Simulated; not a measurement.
## Trial structures of AlGaAs2

AlGaAs2 was placed in 7 structures, taken from a database of computed structures, borrowed from other compounds or built from prototypes, and relaxed with PBEsol and then r2SCAN+rVV10 in a PAW code, symmetry kept. Energies are static, from a final single point; gaps are the least over its mesh and special points. Computed values for non-magnetic cells; some structures come from databases, others from prototypes and may be hypothetical.

| start | ends in | volume (Å³/atom) | energy, r2SCAN+rVV10 (meV/atom) | gap, r2SCAN+rVV10 (eV) | shaken (PBEsol) |
| --- | --- | --- | --- | --- | --- |
| MgZrN2 type (No. 141) | I4_1/amd | 18.49 | 367 | metal | returns (16 atoms) |
| database cell R3m (4 atoms) | R3m | 22.62 | 0 | 1.37 | returns (16 atoms) |
| LiGaO2 type (No. 166) | R-3m | 18.47 | 367 | metal | undecided on its mesh |
| LiScO2 type (No. 141) | I4_1/amd | 18.49 | 367 | metal | returns (16 atoms) |
| GaCuS2 type (No. 122) | I-42d | 22.63 | 0 | 1.73 | returns (16 atoms) |
| AlCuO2 type (No. 166) | R-3m | 23.95 | 605 | metal | falls 188 meV |
| CaCeN2 type (No. 123) | P4/mmm | 18.43 | 362 | metal | undecided on its mesh |

Energies count from the lowest cell; the last column tells what a randomly displaced small cell does when relaxed without symmetry, which tests only the distortions that fit it.

The two lowest cells, from database cell R3m (4 atoms) and GaCuS2 type (No. 122), differ by 0 meV an atom, too little for a functional to decide. Other structures, not tried here, could lie lower.

The start from MgZrN2 type (No. 141) relaxes into the same structure as LiScO2 type (No. 141). The falls are PBEsol's, in meV an atom on the shaken cell's own mesh; a cell that falls isn't a minimum, and its place in the table may change once it distorts.

The cells in order of energy (the first three):
- database cell R3m (4 atoms): R3m, 22.62 Å³ an atom. Al has 4 As at 2.45 Å; Ga has 4 As at 2.45 Å; As has 3 Ga at 2.45 Å and 1 Al at 2.45 Å; As has 3 Al at 2.45 Å and 1 Ga at 2.45 Å.
- GaCuS2 type (No. 122): I-42d, 22.63 Å³ an atom. Around Al lie 4 As at 2.45 Å; around Ga lie 4 As at 2.45 Å; around As lie 2 Ga at 2.45 Å and 2 Al at 2.45 Å.
- CaCeN2 type (No. 123): P4/mmm, 18.43 Å³ an atom. Al is surrounded by 6 As at 2.64 Å; Ga is surrounded by 6 As at 2.64 Å; As is surrounded by 4 Ga at 2.64 Å and 2 Al at 2.64 Å; As is surrounded by 4 Al at 2.64 Å and 2 Ga at 2.64 Å.

The lowest symmetric cell:
```yaml
crystal:
  lattice:
    - [2.00078, 1.15515, 6.52521]
    - [-2.00078, 1.15515, 6.52521]
    - [0.00000, -2.31030, 6.52521]
  atoms:
    - { symbol: Al, position: [0.99968, 0.99968, 0.99968] }
    - { symbol: Ga, position: [0.50016, 0.50016, 0.50016] }
    - { symbol: As, position: [0.12495, 0.12495, 0.12495] }
    - { symbol: As, position: [0.62522, 0.62522, 0.62522] }
```

Spin-orbit coupling is left out.

Wall-clock times: r2SCAN+rVV10 single point (7 runs, 4 to 8 atoms), 9.4 to 60 s each on 2 threads; PBEsol relaxation (14 runs, 4 to 16 atoms), 6 s to 9.6 min each on 2 threads, plus one NVIDIA H100 GPU for 7 of the runs; r2SCAN+rVV10 relaxation (7 runs, 4 to 8 atoms), 18 to 77 s each on 2 threads. They ran on 2 threads of AMD EPYC 7R13 (Zen 3), plus one NVIDIA H100 GPU for 7 of the runs. This isn't a like-for-like benchmark. The hosts were shared with other jobs. The program was a development build.
